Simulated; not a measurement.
# GaP: distorted cells

Computed with an electronic-structure code, DFT PBE, scalar-relativistic, plane waves, PAW.

Plane waves to 420 eV, a k mesh through Γ of 9×9×4 on the computed 4-atom cell and Gaussian smearing (0.02 eV); no spin polarisation.

Reference cell:

```xyz
4
Lattice="3.8417 0.0000 0.0000 -1.9209 3.3270 0.0000 0.0000 0.0000 6.3329" Properties=species:S:1:pos:R:3 pbc="T T T"
Ga    1.9209    1.1090    3.1668
Ga    0.0000    2.2180    0.0003
P     1.9209    1.1090    5.5346
P     0.0000    2.2180    2.3682
```

Each variant moves atoms of this cell by the vectors given, if any (Å), and then applies a symmetric strain (tensor components, Cartesian axes). The reference cell isn't relaxed at this level. Energies are per atom at zero smearing, counted from the lowest variant. Pressure is positive in compression.

1. no strain; moves: P4 (-0.011, -0.049, -0.141)
2. strain (xx yy zz yz xz xy, %) -1.21 -1.21 -4.21 0.00 0.00 0.00; moves: Ga1 (0.000, 0.000, -0.150); Ga2 (0.000, 0.000, -0.150); P3 (0.000, 0.000, 0.150); P4 (0.000, 0.000, 0.150)
3. no strain; moves: P4 (0.000, 0.225, 0.000)
4. strain (xx yy zz yz xz xy, %) 1.00 1.00 10.00 0.00 0.00 0.00; moves: Ga1 (0.000, 0.000, 0.250); Ga2 (0.000, 0.000, 0.250); P3 (0.000, 0.000, -0.250); P4 (0.000, 0.000, -0.250)
5. strain (xx yy zz yz xz xy, %) 2.92 2.92 -3.08 0.00 0.00 0.00; moves: Ga1 (0.000, 0.000, -0.100); Ga2 (0.000, 0.000, -0.100); P3 (0.000, 0.000, 0.100); P4 (0.000, 0.000, 0.100)
6. strain (xx yy zz yz xz xy, %) 2.81 2.01 3.91 -0.80 -0.46 -0.69; moves: Ga1 (-0.066, -0.058, -0.061); Ga2 (-0.017, -0.086, -0.061); P3 (0.173, -0.004, 0.061); P4 (-0.090, 0.148, 0.061)
7. no strain; moves: Ga1 (-0.159, -0.259, 0.220)
8. strain (xx yy zz yz xz xy, %) 3.39 5.40 2.94 2.58 -0.83 -3.00; moves: Ga1 (-0.046, -0.034, 0.043); Ga2 (0.033, -0.103, -0.011); P3 (0.056, 0.025, -0.063); P4 (-0.044, 0.112, 0.031)

| result | ΔE (meV/atom) | P (GPa) | largest force (eV/Å) | gap on mesh (eV) |
| --- | --- | --- | --- | --- |
| A | 40.2 | 3.64 | 3.08 | 1.19 |
| B | 19.6 | 0.42 | 1.04 | 0.20 |
| C | 160.5 | -0.60 | 3.23 | 0.84 |
| D | 61.3 | -4.66 | 1.35 | 0.54 |
| E | 0.0 | 2.93 | 2.16 | 1.31 |
| F | 153.6 | 10.79 | 1.73 | 0.04 |
| G | 656.0 | 0.81 | 5.93 | 0 |
| H | 117.0 | 4.50 | 3.29 | 0.54 |

Q: Which variant gave which result?

A: A is 3, B is 5, C is 6, D is 8, E is 1, F is 2, G is 4, H is 7.

An odd mesh misses points on the zone edge, so a gap read on it can be too wide. The smearing is narrow for a metal on this mesh.

This wurtzite form isn't the usual stable structure of the compound.

Time and hardware: 8 timed runs behind this (PBE single point; inputs of 4 atoms) took 2.5 to 12 s of wall time each (median 7.7 s), on one thread (processor not recorded). Launch command: `dft run input.yaml --threads 1 --pin off --max-ram 1331MiB --backend cpu --events-out ev --progress --plain --runs-dir out`. The program was a development build.
